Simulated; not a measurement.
Wanted: the native input for a run.

```
Task                : relaxation of cell and atoms
Functional          : PBEsol
Potentials or basis : built-in PAW
Cutoff              : 420 eV (not typed: the program's choice for these potentials)
k mesh              : 8 × 8 × 6
Occupations         : fermi-dirac, width 0.05 eV
Spin                : no spin polarisation
```

The system is Ta2CN.

```xyz
4
Lattice="3.1468 0.0000 0.0000 0.0000 3.1468 0.0000 0.0000 0.0000 4.4577" Properties=species:S:1:pos:R:3 pbc="T T T"
Ta    1.5734    1.5734    2.2288
Ta    0.0000    0.0000    0.0000
N     1.5734    1.5734    0.0000
C     0.0000    0.0000    2.2288
```

The cell comes from a database or a generator and needn't be the stable form of this composition.

One way to write it, as run:

input.yaml

```yaml
crystal:
  lattice:
    - [3.146767, 0.0, 0.0]
    - [0.0, 3.146767, 0.0]
    - [0.0, 0.0, 4.4577]
  atoms:
    - { symbol: Ta, position: [0.5, 0.5, 0.5] }
    - { symbol: Ta, position: [0.0, 0.0, 0.0] }
    - { symbol: "N", position: [0.5, 0.5, 0.0] }
    - { symbol: C, position: [0.0, 0.0, 0.5] }
hamiltonian:
  xc: pbesol
  pseudopotentials: { kind: paw }
kpoints:
  mp_grid: { grid: [8, 8, 6] }
scf:
  occupations: { method: fermi_dirac, width: 0.05 }
output:
  forces: true
  stress: true
  eigenvalues: true
relax:
  f_tol: 0.01
  max_steps: 40
  cell: { stress_tol: 0.05 }
```

Potentials or basis: built-in PAW.

The run is started by

```console
$ dft run input.yaml --threads 2 --pin off --max-ram 5632MiB --backend cpu --events-out ev --progress --plain --runs-dir out
```

It gave:

```yaml
Relaxed_volume: 10.70 Å³/atom
Relaxed_cell: a = 3.115 Å, b = 3.115 Å, c = 4.410 Å, α = 90.00°, β = 90.00°, γ = 90.00°
Space_group_after_relaxing_to_0.05_Å: P4/mmm (No. 123)
Energy_gained_by_relaxing: 11.0 meV/atom
Ionic_steps: 7
Pressure_after_relaxing: 0.0 GPa
Band_gap_on_the_k_mesh: none (metal or under the smearing width)
```

Caveat: the plane-wave basis is chosen anew once the cell has moved, so the energies of steps on either side of that aren't comparable; the pressure holds a Pulay correction of +0.4 GPa for the finite cutoff; the PAW data sets come from PBE, with cores solved anew for the run's functional, which leaves a small shift of forces and pressure.

It took 40 s on 2 threads of Intel(R) Xeon(R) Processor @ 2.50GHz (Skylake/Cascade Lake) (shared host), peak memory 0.4 GiB.
